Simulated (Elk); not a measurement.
A run of Elk 11.2.3 (patched build) is set up as follows.

elk.in

```
tasks
  0
  21

xctype
  3

rgkmax
  8.0

gmaxvr
  14.0

lmaxapw
  10

lmaxo
  10

nrmtscf
  1.5

nempty
  8

epspot
  1e-06

epsengy
  1e-05

maxscl
  120

stype
  3

swidth
  0.001837466

tforce
  .true.

plot1d
  9 80
  0.0 0.0 0.0
  0.0 0.0 0.5
  -0.5 0.5 0.5
  0.0 0.0 0.0
  0.336407528 0.336407528 -0.336407528
  0.25 0.25 0.25
  0.0 0.5 0.0
  -0.336407528 0.663592472 0.336407528
  -0.5 0.5 0.5

sppath
  './'

avec
  -7.59492050790 7.59492050790 4.46507767855
  7.59492050790 -7.59492050790 4.46507767855
  7.59492050790 7.59492050790 -4.46507767855

atoms
  2
  'Cd.in'
  2
  0.0000000000 0.0000000000 0.0000000000   0.000 0.000 0.000
  0.7500000000 0.2500000000 0.5000000000   0.000 0.000 0.000
  'As.in'
  4
  0.4367069200 0.6250000000 0.3117069200   0.000 0.000 0.000
  0.8750000000 0.6867069200 0.3117069200   0.000 0.000 0.000
  0.3132930800 0.1250000000 0.6882930800   0.000 0.000 0.000
  0.3750000000 0.5632930800 0.6882930800   0.000 0.000 0.000

ngridk
  7 7 7
```

File Cd.in:

```
 'Cd'                                       : spsymb
 'cadmium'                                  : spname
  -48.0000                                  : spzn
   204912.7176                              : spmass
  0.288675E-06    2.3400    41.8471    600    : rminsp, rmt, rmaxsp, nrmt
  15                                        : nstsp
   1   0   1   2.00000  T                   : nsp, lsp, ksp, occsp, spcore
   2   0   1   2.00000  T
   2   1   1   2.00000  T
   2   1   2   4.00000  T
   3   0   1   2.00000  T
   3   1   1   2.00000  T
   3   1   2   4.00000  T
   3   2   2   4.00000  T
   3   2   3   6.00000  T
   4   0   1   2.00000  T
   4   1   1   2.00000  F
   4   1   2   4.00000  F
   4   2   2   4.00000  F
   4   2   3   6.00000  F
   5   0   1   2.00000  F
   1                                        : apword
    0.1500   0  F                           : apwe0, apwdm, apwve
   0                                        : nlx
   5                                        : nlorb
   0   2                                    : lorbl, lorbord
    0.1500   0  F                           : lorbe0, lorbdm, lorbve
    0.1500   1  F
   1   2                                    : lorbl, lorbord
    0.1500   0  F                           : lorbe0, lorbdm, lorbve
    0.1500   1  F
   2   2                                    : lorbl, lorbord
    0.1500   0  F                           : lorbe0, lorbdm, lorbve
    0.1500   1  F
   1   2                                    : lorbl, lorbord
    0.1500   0  F                           : lorbe0, lorbdm, lorbve
   -2.3934   0  T
   2   2                                    : lorbl, lorbord
    0.1500   0  F                           : lorbe0, lorbdm, lorbve
   -0.4270   0  T
```

As.in

```
 'As'                                       : spsymb
 'arsenic'                                  : spname
  -33.0000                                  : spzn
   136573.7220                              : spmass
  0.348155E-06    2.1600    44.7786    500    : rminsp, rmt, rmaxsp, nrmt
  12                                        : nstsp
   1   0   1   2.00000  T                   : nsp, lsp, ksp, occsp, spcore
   2   0   1   2.00000  T
   2   1   1   2.00000  T
   2   1   2   4.00000  T
   3   0   1   2.00000  T
   3   1   1   2.00000  T
   3   1   2   4.00000  T
   3   2   2   4.00000  F
   3   2   3   6.00000  F
   4   0   1   2.00000  F
   4   1   1   1.00000  F
   4   1   2   2.00000  F
   1                                        : apword
    0.1500   0  F                           : apwe0, apwdm, apwve
   0                                        : nlx
   5                                        : nlorb
   0   2                                    : lorbl, lorbord
    0.1500   0  F                           : lorbe0, lorbdm, lorbve
    0.1500   1  F
   1   2                                    : lorbl, lorbord
    0.1500   0  F                           : lorbe0, lorbdm, lorbve
    0.1500   1  F
   2   2                                    : lorbl, lorbord
    0.1500   0  F                           : lorbe0, lorbdm, lorbve
    0.1500   1  F
   2   2                                    : lorbl, lorbord
    0.1500   0  F                           : lorbe0, lorbdm, lorbve
   -1.4917   0  T
   0   2                                    : lorbl, lorbord
    0.1500   0  F                           : lorbe0, lorbdm, lorbve
   -0.5401   0  T
```

Potentials or basis: APW+lo.

Run with:

```bash
$ OMP_NUM_THREADS=8 elk
```

Question: Estimate the band gap on the k mesh.

Answer: 0.16 eV, indirect (least direct gap 0.96 eV).

Question: What does it give for the largest force?

Answer: 0.019 eV/Å.

Question: Estimate the band gap along the path.

Answer: 0.10 eV, indirect (least direct gap 0.71 eV).

Levels at the corners of the path, in eV from the valence-band top:
| point | band 46 | band 47 | band 48 | band 49 | band 50 | band 51 |
| --- | --- | --- | --- | --- | --- | --- |
| Γ | -2.00 | -0.85 | -0.85 | 0.11 | 2.93 | 3.15 |
| X | -1.51 | -1.29 | -0.63 | 1.47 | 1.95 | 2.00 |
| M | -0.82 | -0.41 | 0.00 | 0.74 | 1.60 | 1.60 |
| Γ | -2.00 | -0.85 | -0.85 | 0.11 | 2.93 | 3.15 |
| Z | -0.83 | -0.83 | -0.72 | 0.10 | 2.25 | 3.04 |
| P | -1.95 | -0.61 | -0.61 | 2.22 | 2.22 | 2.75 |
| N | -1.61 | -1.16 | -0.76 | 1.96 | 2.43 | 2.64 |
| Z1 | -0.83 | -0.83 | -0.72 | 0.10 | 2.25 | 3.04 |
| M | -0.82 | -0.41 | 0.00 | 0.74 | 1.60 | 1.60 |

Caveat: some core charge leaks from the spheres. A hybrid or GW would open this gap; LDA tends to underestimate it.

Run time: the LDA band structure behind this (6 atoms in its input) needed 3.6 min of wall time on 8 threads of Arm Neoverse V2. The host was shared with other jobs.
